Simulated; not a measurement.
# CuH: a relaxation, part 2 of 2

The task: find the equilibrium cell of CuH.

DFT PBEsol, scalar-relativistic, plane waves, PAW. The steps go on from the part before.

**4. Full relaxation**

Contents of input.yaml:

```yaml
crystal:
  lattice:
    - [2.8173024232, 0.0, 0.0]
    - [-1.4086512116, 2.4398554686, 0.0]
    - [0.0, 0.0, 4.4880571446]
  atoms:
    - { symbol: Cu, position: [0.3333333333, 0.6666666667, 0.0021282239] }
    - { symbol: Cu, position: [0.6666666667, 0.3333333333, 0.5021282239] }
    - { symbol: H, position: [0.3333333333, 0.6666666667, 0.3828717761] }
    - { symbol: H, position: [0.6666666667, 0.3333333333, 0.8828717761] }
basis:
  ecutwfc: 420
kpoints:
  mp_grid: { grid: [12, 12, 6] }
hamiltonian:
  xc: pbesol
scf:
  occupations: { method: gaussian, width: 0.02 }
output:
  forces: true
  stress: true
  eigenvalues: true
relax:
  adjacent_minimum: "off"
  f_tol: 0.005
  max_steps: 80
  cell: { stress_tol: 0.05 }
```

Started as:

```sh
$ dft run input.yaml --threads 4 --pin off --max-ram 9216MiB --backend cpu --events-out ev --progress --plain --runs-dir out
```

The program printed, cut to the lines that bear on the results:

```text
Warning: RAYON_NUM_THREADS=4 ignored (pool sized by the plan → 4); use --threads N
[...]
Pseudopotentials: kind: paw
Pseudopotential: Cu, paw, valence charge 19, recommended cutoff 420 eV (normal), Cu.paw
Pseudopotential: H, paw, valence charge 1, recommended cutoff 420 eV (normal), H.paw
Functional definition: PBEsol
[...]
Crystal: 4 atoms, lattice volume = 30.850 Å³
Basis set: ecut = 420 eV, 603 PW (Γ), exchange–correlation on 40×40×60 points (8 copies of the dense FFT grid, shifted against one another)
Bands: 24, of which v1, the nominal top of the filled ones, is band 20 counted from 1 (19 counted from 0)
Symmetry: 12 space group operations
Space group: P63mc (ITA 186), of the structure as read, at distance tolerance 3.1e-5 Å
k-points: 76 of 864 (time reversal used)
[...]
        0.018668       0.000000       0.000000
        0.000000       0.018668      -0.000000
        0.000000      -0.000000       0.021521
  P = ⅓ Tr σ = 0.0196 GPa (0.196 kbar)
--- Band table (eV; the first three rows and the last of 76) ---
[... band rows left out ...]
[...]
--- Relaxed structure (3 steps of the walk, 3 accepted, 1 SCFs on fresh bases) ---
  F+E_penalty+E_count = -13208.43529965 eV   max|allowed force component| = 1.867e-3 eV/Å   (the final SCF, on the basis selected at the relaxed cell)
  cell:  # Å, volume = 30.7848 Å³
    - [2.8156413034197443, 0.0, -6.350064325043794e-19]
    - [-1.4078206517098721, 2.438416896706227, 3.1750321625219165e-19]
    - [-1.0115865207865772e-18, 2.204805083247705e-33, 4.483845944260471]
  atoms:
    - { symbol: Cu, position: [0.33333333333333326, 0.6666666666666665, 0.0016192088795240174] }
    - { symbol: Cu, position: [0.6666666666666666, 0.33333333333333326, 0.501619208879524] }
    - { symbol: H, position: [0.33333333333333326, 0.6666666666666665, 0.38338079112047596] }
    - { symbol: H, position: [0.6666666666666666, 0.33333333333333326, 0.883380791120476] }
```

Wall time 7.2 s (4 threads of Arm Neoverse V1, shared host); peak memory 0.39 GiB.

Relaxation path:

| step | energy from step 1 (eV/cell) | largest force component (eV/Å) | pressure (GPa) | volume (Å³) |
| --- | --- | --- | --- | --- |
| 1 | 0.0000 | 0.0166 | -0.25 | 30.85 |
| 2 | -0.0001 | 0.0125 | -0.09 | 30.81 |
| 3 | -0.0002 | 0.0019 | 0.02 | 30.78 |
| 4 | -0.0001 | 0.0019 | 0.02 | 30.78 |

Step 1 is the start. Step 4 repeats the geometry before it on a plane-wave basis chosen anew for that cell, so its energy need not be comparable with the rows above.

|  | before | after | change |
| --- | --- | --- | --- |
| a (Å) | 2.817 | 2.816 | -0.1 % |
| b (Å) | 2.817 | 2.816 | -0.1 % |
| c (Å) | 4.488 | 4.484 | -0.1 % |
| volume (Å³/atom) | 7.71 | 7.70 | -0.2 % |
| shortest distance (Å) | 1.709 | 1.710 | +0.1 % |
| space group (0.01 Å) | P6_3mc | P6_3mc | same |

The run keeps the 12 symmetry operations of the start, so it could not have lowered the symmetry.

**5. Second relaxation, mesh chosen anew**

Contents of input.yaml:

```yaml
crystal:
  lattice:
    - [2.8156413034, 0.0, 0.0]
    - [-1.4078206517, 2.4384168967, 0.0]
    - [0.0, 0.0, 4.4838459443]
  atoms:
    - { symbol: Cu, position: [0.3333333333, 0.6666666667, 0.0016192089] }
    - { symbol: Cu, position: [0.6666666667, 0.3333333333, 0.5016192089] }
    - { symbol: H, position: [0.3333333333, 0.6666666667, 0.3833807911] }
    - { symbol: H, position: [0.6666666667, 0.3333333333, 0.8833807911] }
basis:
  ecutwfc: 420
kpoints:
  mp_grid: { grid: [12, 12, 8] }
hamiltonian:
  xc: pbesol
scf:
  occupations: { method: gaussian, width: 0.02 }
output:
  forces: true
  stress: true
  eigenvalues: true
relax:
  adjacent_minimum: "off"
  f_tol: 0.005
  max_steps: 80
  cell: { stress_tol: 0.05 }
```

Started as:

```sh
$ dft run input.yaml --threads 4 --pin off --max-ram 9216MiB --backend cpu --events-out ev --progress --plain --runs-dir out
```

The program printed, cut to the lines that bear on the results:

```text
Warning: RAYON_NUM_THREADS=4 ignored (pool sized by the plan → 4); use --threads N
[...]
Pseudopotentials: kind: paw
Pseudopotential: Cu, paw, valence charge 19, recommended cutoff 420 eV (normal), Cu.paw
Pseudopotential: H, paw, valence charge 1, recommended cutoff 420 eV (normal), H.paw
Functional definition: PBEsol
[...]
Crystal: 4 atoms, lattice volume = 30.785 Å³
Basis set: ecut = 420 eV, 603 PW (Γ), exchange–correlation on 40×40×60 points (8 copies of the dense FFT grid, shifted against one another)
Bands: 24, of which v1, the nominal top of the filled ones, is band 20 counted from 1 (19 counted from 0)
Symmetry: 12 space group operations
Space group: P63mc (ITA 186), of the structure as read, at distance tolerance 3.1e-5 Å
k-points: 95 of 1152 (time reversal used)
[...]
--- Stress (GPa, compression-positive) ---
        0.009534       0.000000       0.000000
        0.000000       0.009534       0.000000
       -0.000000       0.000000       0.013711
  P = ⅓ Tr σ = 0.0109 GPa (0.109 kbar)
--- Band table (eV; the first three rows and the last of 95) ---
[... band rows left out ...]
[...]
--- Relaxed structure (1 steps of the walk, 1 accepted, 1 SCFs on fresh bases) ---
  F+E_penalty+E_count = -13208.43658360 eV   max|allowed force component| = 3.392e-3 eV/Å   (the final SCF, on the basis selected at the relaxed cell)
  cell:  # Å, volume = 30.7848 Å³
    - [2.815641303406277, 0.0, 0.0]
    - [-1.4078206517031384, 2.438416896694564, 0.0]
    - [0.0, 0.0, 4.4838459443]
  atoms:
    - { symbol: Cu, position: [0.3333333333333333, 0.6666666666666666, 0.0016192089000000001] }
    - { symbol: Cu, position: [0.6666666666666666, 0.3333333333333333, 0.5016192089000001] }
    - { symbol: H, position: [0.3333333333333333, 0.6666666666666666, 0.3833807911] }
    - { symbol: H, position: [0.6666666666666666, 0.3333333333333333, 0.8833807911000001] }
```

It took 5.1 s on 4 threads of Arm Neoverse V1, shared host; peak memory 0.4 GiB.

The steps of the relaxation:

| step | energy from step 1 (eV/cell) | largest force component (eV/Å) | pressure (GPa) | volume (Å³) |
| --- | --- | --- | --- | --- |
| 1 | 0.0000 | 0.0034 | 0.01 | 30.78 |
| 2 | 0.0000 | 0.0034 | 0.01 | 30.78 |

Step 1 is the start. Step 2 repeats the geometry before it on a plane-wave basis chosen anew for that cell, so its energy need not be comparable with the rows above.

|  | before | after | change |
| --- | --- | --- | --- |
| a (Å) | 2.816 | 2.816 | 0.0 % |
| b (Å) | 2.816 | 2.816 | 0.0 % |
| c (Å) | 4.484 | 4.484 | 0.0 % |
| volume (Å³/atom) | 7.70 | 7.70 | 0.0 % |
| shortest distance (Å) | 1.710 | 1.710 | 0.0 % |
| space group (0.01 Å) | P6_3mc | P6_3mc | same |

The run keeps the 12 symmetry operations of the start, so it could not have lowered the symmetry.

**6. A run with other settings**

Changes to input.yaml since step 5:

```diff
@@ -13,3 +13,3 @@
 kpoints:
-  mp_grid: { grid: [12, 12, 8] }
+  mp_grid: { grid: [12, 12, 8], kspacing: 0.3 }
 hamiltonian:
@@ -18,10 +18,6 @@
   occupations: { method: gaussian, width: 0.02 }
+  max_iter: 75
 output:
   forces: true
+  eigenvalues: true
   stress: true
-  eigenvalues: true
-relax:
-  adjacent_minimum: "off"
-  f_tol: 0.005
-  max_steps: 80
-  cell: { stress_tol: 0.05 }
```

Started as:

```sh
$ dft run input.yaml --threads 4 --pin off --max-ram 9216MiB --backend cpu --events-out ev --progress --plain --runs-dir out
```

The program printed:

```text
Error: invalid value for `kpoints.mp_grid.kspacing`: mutually exclusive with `grid` — set one or the other
```

It took 0.11 s on 4 threads of Arm Neoverse V1, shared host; peak memory 0.075 GiB.

**7. What went wrong**

The run ended at the input check. Its message: «invalid value for `kpoints.mp_grid.kspacing`: mutually exclusive with `grid` — set one or the other»

Look at the input: kpoints.mp_grid.kspacing is 0.3. The k-point mesh is ill-defined.

Fix: delete kpoints.mp_grid.kspacing.

**8. Summary of results**

This closing draws on all 2 parts. Changes of volume or cell count from the first structure of part 1.

| quantity | value |
| --- | --- |
| relaxed cell | a = 2.816 Å, b = 2.816 Å, c = 4.484 Å, α = 90.00°, β = 90.00°, γ = 120.00° |
| space group (0.01 Å) | P6_3mc (No. 186) |
| volume | 7.70 Å³/atom |
| formation energy (elements from runs with the same settings, not shown) | +0.08 eV/atom |
| gap on the mesh | 0.59 eV |
| step 6, run with kspacing 0.3 (against step 5) | refused |

In words: Relaxation lowered the volume by 7.9 %. 

The gaps are Kohn-Sham values of a semilocal functional, not quasiparticle or optical gaps. Such gaps usually fall short of the measured ones.
